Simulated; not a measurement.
Input, command and steps of a relaxation.

```yaml
crystal:
  lattice:
    - [5.1649581679, -1.8254629683, 0.0025575841]
    - [5.1649581679, 1.8254629683, 0.0025575841]
    - [-4.2032440571, 0.0, 7.2632786181]
  atoms:
    - { symbol: Nb, position: [0.1514470831, 0.1514470831, 0.1897152972] }
    - { symbol: Nb, position: [0.8485529169, 0.8485529169, 0.8102847028] }
    - { symbol: Sb, position: [0.4050086617, 0.4050086617, 0.1130620839] }
    - { symbol: Sb, position: [0.5949913383, 0.5949913383, 0.8869379161] }
    - { symbol: Sb, position: [0.8514731282, 0.8514731282, 0.4645437899] }
    - { symbol: Sb, position: [0.1485268718, 0.1485268718, 0.5354562101] }
basis:
  ecutwfc: 420
kpoints:
  mp_grid: { grid: [10, 10, 6] }
hamiltonian:
  xc: pbesol
scf:
  occupations: { method: gaussian, width: 0.1 }
output:
  forces: true
  stress: true
  eigenvalues: true
  write_density: true
  write_potential: true
  elf: true
  volumetric_format: npy
relax:
  adjacent_minimum: "off"
  f_tol: 0.01
  max_steps: 30
  cell: { stress_tol: 0.1, fix: [volume] }
```

```bash
dft run input.yaml --threads 1 --pin off --max-ram 2560MiB --backend cpu --events-out ev --progress --plain --runs-dir out
```

Method: DFT PBEsol, scalar-relativistic, plane waves, PAW.

The volume is held at 1.03 times that of the relaxed cell.

Of 4 frames 3 are shown, positions in Å and forces in eV/Å; the SCF threshold varies from step to step. Steps run on the plane waves of an earlier cell, with a Pulay correction in the pressure. The basis is chosen afresh for the last frame, the zero of the energies, and at times for earlier ones too; energy and pressure can step there, also at an unchanged geometry. Where two frames share a geometry here, they differ by under 2 meV/atom and 0.3 GPa. The mark taken_back stands on steps that the optimiser undid.

```xyz
6
Lattice="5.1650 -1.8255 0.0026 5.1650 1.8255 0.0026 -4.2032 0.0000 7.2633" Properties=species:S:1:pos:R:3:forces:R:3 pbc="T T T" step=1 free_energy_over_end_meV_per_atom=0.65 pressure_GPa=-3.25
Nb    0.7670    0.0000    1.3787   -0.0270    0.0000    0.0122
Nb    5.3597    0.0000    5.8897    0.0270    0.0000   -0.0122
Sb    3.7085    0.0000    0.8233    0.1059    0.0000   -0.1154
Sb    2.4182    0.0000    6.4451   -0.1059    0.0000    0.1154
Sb    6.8431    0.0000    3.3785   -0.1062    0.0000   -0.0241
Sb   -0.7164    0.0000    3.8899    0.1062    0.0000    0.0241
6
Lattice="5.1286 -1.8401 -0.0117 5.1286 1.8401 -0.0117 -4.1937 0.0000 7.2685" Properties=species:S:1:pos:R:3:forces:R:3 pbc="T T T" step=2 free_energy_over_end_meV_per_atom=3.32 pressure_GPa=-2.24 taken_back
Nb    0.7574    0.0000    1.3849   -0.0140    0.0000   -0.1031
Nb    5.3060    0.0000    5.8602    0.0140    0.0000    0.1031
Sb    3.7078    0.0000    0.7649   -0.2542    0.0000    0.2432
Sb    2.3556    0.0000    6.4802    0.2542    0.0000   -0.2432
Sb    6.7664    0.0000    3.3517    0.2745    0.0000    0.0524
Sb   -0.7030    0.0000    3.8934   -0.2745    0.0000   -0.0524
6
Lattice="5.1538 -1.8306 -0.0021 5.1538 1.8306 -0.0021 -4.2007 0.0000 7.2624" Properties=species:S:1:pos:R:3:forces:R:3 pbc="T T T" step=4 free_energy_over_end_meV_per_atom=0.00 pressure_GPa=-2.95
Nb    0.7612    0.0000    1.3782    0.0043    0.0000    0.0029
Nb    5.3458    0.0000    5.8801   -0.0043    0.0000   -0.0029
Sb    3.7069    0.0000    0.8045    0.0016    0.0000   -0.0032
Sb    2.4001    0.0000    6.4538   -0.0016    0.0000    0.0032
Sb    6.8194    0.0000    3.3674    0.0016    0.0000    0.0013
Sb   -0.7125    0.0000    3.8909   -0.0016    0.0000   -0.0013
```

It took 6.3 min on 1 thread of Arm Neoverse V1, on a shared host, peak memory 1 GiB.